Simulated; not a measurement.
# NbH (I4/mmm), stationary points along a deformation path

Level of theory: DFT PBEsol, scalar-relativistic, plane waves, PAW. Cutoff 420 eV, Γ-centred 22×22×22 k-points, Gaussian smearing of 0.15 eV. No spin polarisation. Energies are free energies at this smearing, counted from the undisturbed cell; pressure is positive in compression.

Zero of the scan (as given, not relaxed at this level; it stands at -7.6 GPa, and it needn't be the usual structure):

```
Nb H
1.0
    -1.60696    1.60696    1.98430
     1.60696   -1.60696    1.98430
     1.60696    1.60696   -1.98430
Nb H
1 1
Direct
  0.00000 0.00000 0.00000
  0.50000 0.50000 0.00000
```

At fixed volume and fractional coordinates, lengths along (0.000, 0.000, 1.000) are scaled against those across it; ρ is that ratio over its starting value. V = 10.248 Å³/atom. Δσ is the stress along the axis less the mean stress across it (compression positive).

| ρ | ΔE (meV/atom) | Δσ (GPa) | space group |
| --- | --- | --- | --- |
| 0.800 | 238.1 | 61.39 | I4/mmm |
| 0.850 | 109.2 | 39.49 | I4/mmm |
| 0.920 | 19.1 | 14.32 | I4/mmm |
| 0.960 | 2.9 | 4.39 | I4/mmm |
| 1.000 | 0.0 | -0.44 | I4/mmm |
| 1.050 | 4.0 | -2.90 | I4/mmm |
| 1.100 | 9.4 | -2.14 | I4/mmm |
| 1.200 | 8.9 | 2.03 | I4/mmm |
| 1.300 | 7.4 | -2.32 | I4/mmm |

**Question.** How does the stress give the slope of the energy, and where is the energy stationary?

**Answer.** Along the path d ln(length) is 2/3 d ln ρ on the axis and −1/3 d ln ρ across it, so dE/d ln ρ = −(2/3) V Δσ: the energy falls with ρ where Δσ is positive. Δσ vanishes or changes sign between ρ = 0.960 and 1.000, a minimum (near 1.00 by linear interpolation); between ρ = 1.100 and 1.200, a maximum (near 1.15 by linear interpolation); between ρ = 1.200 and 1.300, a minimum (near 1.25 by linear interpolation). Pairs of stationary points between two samples would go unseen, and could change a minimum read from distant neighbours into a maximum.

**Question.** Integrate that slope from ρ = 1 to 1.200 by the trapezoid rule.

**Answer.** With V/N in Å³ and 1 eV/Å³ = 160.2 GPa the slopes at ρ = 1.000, 1.050, 1.100, 1.200 are 19, 124, 91, -87 meV/atom per unit of ln ρ. The steps add 3.5 + 5.0 + 0.2 = 8.7 meV/atom, against 8.9 from the energies; the trapezoid rule misses the curvature of the slope within each step.

In a metal these slopes depend on the k mesh and the smearing.

Timing: 9 of the runs behind this (PBEsol single point; inputs of 2 atoms) needed 2.9 to 3.3 s of wall time each (median 3 s), on one thread (processor not recorded). The program was a development build.
